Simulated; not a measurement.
# A point defect in SiO2

Computed with DFT PBE, scalar-relativistic, plane waves, PAW. Settings: 420 eV cutoff, 2×2×2 k-mesh, shifted by half a step, Gaussian smearing of 0.01 eV, collinear spin.

Host crystal, relaxed:

```
CELL_PARAMETERS angstrom
5.10538 0.00000 0.00000
-2.55269 4.42139 0.00000
0.00000 0.00000 5.58505
ATOMIC_POSITIONS crystal
Si 0.00000 0.50000 0.66667
Si 0.50000 0.50000 0.33333
Si 0.50000 0.00000 0.00000
O 0.79198 0.58396 0.50000
O 0.20802 0.79198 0.83333
O 0.58396 0.79198 0.16667
O 0.20802 0.41604 0.50000
O 0.79198 0.20802 0.83333
O 0.41604 0.20802 0.16667
```

Supercell of 36 atoms, rows in host cell vectors: 0 -1 1; 0 -1 -1; 2 1 0. Atoms relax at the host's cell, keeping the symmetry that the supercell leaves at the site. The cell is small, so energies carry finite-size errors of tenths of an eV. The host's Kohn–Sham gap is 5.54 eV. Atoms are taken from and returned to the elements' standard states.

The starting moments were lost, and the run ended without a moment.

The defect is a foreign atom on a Si site at (0.000, 0.500, 0.667) of the host cell.

| charge | E_f at the valence band top (eV) | moment (μB) | largest move (Å) | atoms near the site |
| --- | --- | --- | --- | --- |
| 0 | 8.82 | 0.00 | 0.36 | 4 O at 1.86 Å |

**Question.** Which element is it? Judge by the nearest distance in charge 0 and covalent radii.
A. Sr
B. Sc
C. Ca
D. Ta
E. Ru

**Answer.** E. The nearest neighbour is O at 1.86 Å, and the summed covalent radii with O are 2.42 Å for Ca, 2.12 Å for Ru, 2.36 Å for Sc, 2.61 Å for Sr, 2.36 Å for Ta, so Ru fits best. Bonds can miss such sums by a tenth of an ångström or more.

This form isn't the usual stable structure of the compound.

Run times: 5 of the runs behind this (inputs of 2 to 36 atoms) needed 1.4 to 85 s of wall time each (median 6.1 s), on 1 to 4 threads of Arm Neoverse V1 or Arm Neoverse V2 (where recorded). Of these: PBE single point, 6.1 s on 4 threads; PBE relaxation, 85 s on 4 threads. The times give a sense of scale, and aren't a controlled comparison. Some machines were shared, so the times are rough. The program was a development build.
